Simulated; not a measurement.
CaAlSiH (P3m1) from a database structure (r2SCAN geometry), in the program:

```cif
data_structure
_symmetry_space_group_name_H-M 'P 1'
_symmetry_Int_Tables_number 1
_cell_length_a 4.1278
_cell_length_b 4.1278
_cell_length_c 4.7242
_cell_angle_alpha 90.000
_cell_angle_beta 90.000
_cell_angle_gamma 120.000
_cell_volume 69.71
loop_
_atom_site_label
_atom_site_type_symbol
_atom_site_fract_x
_atom_site_fract_y
_atom_site_fract_z
_atom_site_occupancy
Ca1 Ca 0.00000 0.00000 0.99794 1
Al1 Al 0.66667 0.33333 0.45568 1
Si1 Si 0.33333 0.66667 0.56421 1
H1 H 0.66667 0.33333 0.08887 1
```

G0W0@r2SCAN with 262 empty bands, a screening cutoff of 140 eV and a 6×6×4 mesh (PAW, contour deformation) gives 1.115 eV over the mesh points, from an r2SCAN gap of 0.632 eV; it sums over 271 bands with 237 plane waves in the screening and a wave cutoff of 500 eV. The G0W0 figures hold for the stated bands, cutoff and mesh and aren't extrapolated. No spin polarisation and no zero-point or thermal motion.

**Question.** Estimate the gap with starting point HSE06, with them a wave cutoff of 420 eV.

**Answer.** 1.206 eV (+0.091 eV), from a Kohn-Sham gap of 0.881 eV.

**Question.** Another run gave a Kohn-Sham gap of 0.632 eV and a G0W0 gap of 1.048 eV, summing over 122 bands with 109 plane waves in the screening and a wave cutoff of 500 eV. What was changed?

**Answer.** Empty bands 113, screening cutoff 80 eV. The counts of bands and plane waves show that both rose or fell; the cutoff follows only within a few eV.

Timing: 3 timed runs behind this (inputs of 4 atoms) took 1.8 to 10 min of wall time each, on 2 threads of Arm Neoverse V1. Launch command: `dft run input.yaml --threads 2 --pin off --max-ram 3686MiB --backend cpu --events-out ev --progress --plain --runs-dir out`. The hosts were shared, so the times are rough. The program was a development build.
